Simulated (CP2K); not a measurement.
# BiO in CP2K: convergence with cutoff ry

Input of the first run (cutoff ry 120 Ry); the others differ in this setting and in those tied to it:

Contents of bio_converge.inp:

```
&GLOBAL
  PROJECT bio_converge
  RUN_TYPE ENERGY_FORCE
  PRINT_LEVEL LOW
&END GLOBAL
&FORCE_EVAL
  METHOD QS
  STRESS_TENSOR ANALYTICAL
  &DFT
    BASIS_SET_FILE_NAME BASIS_MOLOPT_UZH
    POTENTIAL_FILE_NAME POTENTIAL_UZH
    &MGRID
      CUTOFF 120
      REL_CUTOFF 60
      NGRIDS 4
    &END MGRID
    &QS
      METHOD GPW
      EPS_DEFAULT 1.0E-10
    &END QS
    &KPOINTS
      SCHEME MONKHORST-PACK 6 6 6
      GAMMA_CENTERED T
      SYMMETRY T
      SYMMETRY_BACKEND SPGLIB
    &END KPOINTS
    &SCF
      SCF_GUESS ATOMIC
      EPS_SCF 1.0E-6
      MAX_SCF 100
      ADDED_MOS 10
      CHOLESKY OFF
      EPS_EIGVAL 1.0E-7
      &DIAGONALIZATION ON
        ALGORITHM STANDARD
      &END DIAGONALIZATION
      &MIXING ON
        METHOD BROYDEN_MIXING
        ALPHA 0.4
        BETA 1.5
        NBUFFER 8
      &END MIXING
      &SMEAR ON
        METHOD FERMI_DIRAC
        ELECTRONIC_TEMPERATURE [K] 1160.452
      &END SMEAR
    &END SCF
    &XC
      &XC_FUNCTIONAL
        &GGA_X_PBE_SOL
        &END GGA_X_PBE_SOL
        &GGA_C_PBE_SOL
        &END GGA_C_PBE_SOL
      &END XC_FUNCTIONAL
    &END XC
    &PRINT
      &KPOINTS ON
      &END KPOINTS
      &MULLIKEN ON
      &END MULLIKEN
      &MO ON
        ENERGIES T
        OCCUPATION_NUMBERS T
        &EACH
          QS_SCF 0
        &END EACH
        ADD_LAST NUMERIC
      &END MO
    &END PRINT
  &END DFT
  &SUBSYS
    &CELL
      A 3.8835201396 0.0000000000 0.0000000000
      B 1.8237423930 3.4286575155 0.0000000000
      C 1.8237423930 1.0956194894 3.2488937030
      PERIODIC XYZ
    &END CELL
    &COORD
      Bi  0.0390829704 0.1977851653 0.0289346473
      O   2.0310818964 1.1635519074 0.8579743469
    &END COORD
    &KIND Bi
      BASIS_SET TZVP-MOLOPT-PBE-GTH-q5
      POTENTIAL GTH-PBE-q5
    &END KIND
    &KIND O
      BASIS_SET TZVP-MOLOPT-PBE-GTH-q6
      POTENTIAL GTH-PBE-q6
    &END KIND
    &PRINT
      &ATOMIC_COORDINATES ON
      &END ATOMIC_COORDINATES
      &CELL ON
      &END CELL
    &END PRINT
  &END SUBSYS
  &PRINT
    &FORCES ON
    &END FORCES
    &STRESS_TENSOR ON
    &END STRESS_TENSOR
  &END PRINT
&END FORCE_EVAL
```

Potentials or basis: POTENTIAL_UZH Bi GTH-PBE-q5, O GTH-PBE-q6; TZVP-MOLOPT-PBE-GTH basis.

Command:

```console
$ OMP_NUM_THREADS=1 cp2k.psmp -i bio_converge.inp -o bio_converge.out
```

The cell isn't the ideal one: atoms moved at random, drawn with an rms of 0.15 Å.

The cell comes from a database or a generator and needn't be the stable form of this composition.

Hardware: 1 thread of Intel(R) Xeon(R) Processor @ 2.70GHz, with other jobs on the host.

The values tried are 120 Ry, 180 Ry, 250 Ry, 330 Ry, 420 Ry, 510 Ry, 600 Ry, 750 Ry, 960 Ry, loosest first. From which on does the energy stay within 1 meV/atom of the tightest run that finished?

From 250 Ry on.

| cutoff ry | energy less the tightest run, at zero smearing (meV/atom) | pressure (GPa) | SCF cycles | CPU time (s) | peak memory (GiB) |
| --- | --- | --- | --- | --- | --- |
| 120 Ry | -70.50 | - | 17 | 41 | 0.26 |
| 180 Ry | -1.76 | 1.58 | 17 | 56 | 0.27 |
| 250 Ry | -0.11 | 1.45 | 17 | 52 | 0.29 |
| 330 Ry | -0.17 | 1.46 | 17 | 43 | 0.31 |
| 420 Ry | 0.19 | 1.44 | 17 | 48 | 0.32 |
| 510 Ry | -0.32 | 1.45 | 17 | 71 | 0.34 |
| 600 Ry | -0.06 | 1.45 | 17 | 64 | 0.38 |
| 750 Ry | -0.04 | 1.45 | 17 | 87 | 0.41 |
| 960 Ry | 0.00 | 1.44 | 17 | 87 | 0.51 |

Against the tightest run, the pressure stays within 0.1 GPa from 250 Ry on. The tightest run that finished is the yardstick and may itself not be fully converged.

Caveat, for the tightest run too: the potentials were made for another functional, which shifts forces and pressure; the basis of atomic orbitals isn't converged, which shifts pressures, moduli and gaps; an odd number of electrons without spin polarisation forces a metal; a magnetic or distorted state may lie lower.
